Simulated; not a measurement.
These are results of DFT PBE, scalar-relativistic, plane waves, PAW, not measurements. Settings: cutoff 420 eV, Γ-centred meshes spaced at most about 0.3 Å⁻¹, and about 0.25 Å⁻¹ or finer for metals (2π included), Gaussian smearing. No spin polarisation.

All energies are static (0 K, no zero-point motion).

Compare these two cells of GeAs₂, each relaxed at this level.

A.

```
Ge As
1.0
     3.77720    0.00000    0.00000
    -1.88860    3.27115    0.00000
     0.00000    0.00000   12.56939
Ge As
2 4
Cartesian
  0.0000 0.0000 1.2396
  0.0000 0.0000 11.3298
  0.0000 2.1808 2.3920
  1.8886 1.0904 10.1774
  0.0000 2.1808 6.9544
  1.8886 1.0904 5.6149
```

B.

```
Ge As
1.0
     6.37068    0.00000    0.00000
     0.00000    6.37068    0.00000
     0.00000    0.00000    6.37068
Ge As
4 8
Direct
  0.50000 0.50000 0.00000
  0.00000 0.50000 0.50000
  0.50000 0.00000 0.50000
  0.00000 0.00000 0.00000
  0.60924 0.60924 0.60924
  0.39076 0.39076 0.39076
  0.89076 0.10924 0.60924
  0.10924 0.89076 0.39076
  0.10924 0.60924 0.89076
  0.89076 0.39076 0.10924
  0.60924 0.89076 0.10924
  0.39076 0.10924 0.89076
```

Question: Which form is favoured at zero pressure, and by what margin per atom?

Answer: A is lower, by 99 meV/atom. A has space group P-3m1 (No. 164), 25.9 Å³/atom and no gap on its mesh; B has the pyrite type, space group Pa-3 (No. 205), 21.5 Å³/atom and no gap. Counting As atoms around Ge (those within 1.25 times the shortest such distance or 1.15 times the sum of covalent radii), A has Ge 3 and B has Ge 6. A holds Ge–Ge pairs (shortest 2.48 Å) and As–As nets (shortest 2.56 Å); B holds As–As pairs (shortest 2.41 Å). Both come from invented guesses. The lowest form computed isn't among them: it has space group Pbam (No. 55), 26.1 Å³/atom, is reached from a Materials Project cell and lies 55 meV/atom below the best shown.

Weakly bound directions are ill-defined at this level, which has no dispersion term (P-3m1), and this can change margins and order among such cells. Cells relaxed within their symmetry can be saddle points. Some candidate types were left out of the draw beforehand, so a known form may be missing.
